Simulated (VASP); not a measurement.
# Optical spectrum of independent particles: oxides

PBE, independent-particle dielectric function, VASP 6.6.1. Cutoff, mesh and other numerical settings are chosen for each system.

| System | Space group | ε at zero frequency, electronic | Refractive index at 1064 nm | Direct gap on the mesh (eV) |
|---|---|---|---|---|
| Li₂O | Fm-3m | 2.96 | 1.73 | 5.12 |
| CO₂ | I-42d | 3.34 | 1.83 | 8.10 |
| MgO | P-6m2 | 3.48 | 1.88 | 3.40 |
| MgO | P6_3/mmc | 2.99 | 1.74 | 3.44 |
| CaO | I4/mmm | 2.80 | 1.69 | 2.07 |
| TiO₂ | P4_2/mnm | 7.99 | 2.93 | 1.84 |
| TiO₂ | I4_1/amd | 6.75 | 2.67 | 2.45 |

Limits: The pull between electron and hole is left out; the onset follows the functional's gap, which semilocal functionals make too small; ε is a mean over the tensor's diagonal, which can differ by direction outside cubic crystals; the meshes are coarse for spectra: peaks stand apart that denser ones merge, and ε at zero frequency can come out too high, most of all with small gaps; not each row is the stable structure of its compound or element.

## Input for MgO (P-6m2)

INCAR:
```
SYSTEM = MgO
PREC = Accurate ; ENCUT = 460
ISMEAR = 0 ; SIGMA = 0.02
EDIFF = 1E-7 ; LASPH = .TRUE.
KPAR = 4 ; LWAVE = .TRUE.
LCHARG = .FALSE. ; LOPTICS = .TRUE.
ALGO = Normal ; NBANDS = 20
NEDOS = 2000 ; CSHIFT = 0.1
GGA = PE
```

KPOINTS:
```
k-points
0
Gamma
  10 10 10
```

POSCAR:
```
MgO
1.0
    2.9380209034      0.0000000000      0.0000000000
   -1.4690104517      2.5444007392      0.0000000000
    0.0000000000      0.0000000000      2.6796800000
Mg O
1 1
Direct
    0.0000000000      0.0000000000      0.0000000000
    0.3333333333      0.6666666667      0.5000000000
```

Commands:
```
cat potpaw_PBE.64/Mg/POTCAR potpaw_PBE.64/O/POTCAR > POTCAR
mpirun -np 4 vasp_std > vasp.out
```

Cost: 7 timed runs behind this (inputs of 2 to 6 atoms) took 4.9 s to 11 min of wall time each (median 14 s), on 4 MPI ranks of various AMD EPYC and Intel Xeon processors. The hosts were shared with other jobs.
